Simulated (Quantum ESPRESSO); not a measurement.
Input of a Quantum ESPRESSO 7.5 run:

File pw.in:

```
&CONTROL
  calculation = 'scf'
  prefix = 'pwscf'
  outdir = './tmp'
  pseudo_dir = './pseudo'
  tprnfor = .true.
  tstress = .true.
  disk_io = 'nowf'
/
&SYSTEM
  ibrav = 0
  nat = 2
  ntyp = 2
  ecutwfc = 60
  ecutrho = 440
  nbnd = 24
  occupations = 'smearing'
  smearing = 'fd'
  degauss = 0.00367493
/
&ELECTRONS
  conv_thr = 4d-10
  electron_maxstep = 120
  mixing_beta = 0.5
/
ATOMIC_SPECIES
Pt   195.0840 pt_pbe_v1.4.uspp.F.UPF
Rh   102.9055 Rh_ONCV_PBE-1.0.oncvpsp.upf
CELL_PARAMETERS angstrom
   1.3702606570    0.7911203592    4.4762400203
  -1.3702606570    0.7911203592    4.4762400203
   0.0000000000   -1.5822407183    4.4762400203
ATOMIC_POSITIONS crystal
Pt     0.0000000000    0.0000000000    0.0000000000
Rh     0.5000000000    0.5000000000    0.5000000000
K_POINTS automatic
11 11 11 0 0 0
```

Potentials or basis: SSSP 1.3 efficiency PBE.

The run is started by

```console
$ OMP_NUM_THREADS=1 mpirun -n 2 pw.x -nk 2 -in pw.in > pw.out
```

Task: Predict the pressure.

Result: 4.6 GPa.

Task: Estimate the band gap on the k mesh.

Result: None (metal or under the smearing width).

Stress tensor (GPa, compression positive):
```
4.67 0.00 0.00
0.00 4.67 0.00
0.00 0.00 4.39
```

Spin-orbit coupling is left out, which matters for the levels of Pt.

The PBE single point behind this (2 atoms in its input) took 2.3 min of wall time on 2 MPI ranks of Arm Neoverse V1. The host was shared with other jobs, which can slow a run.
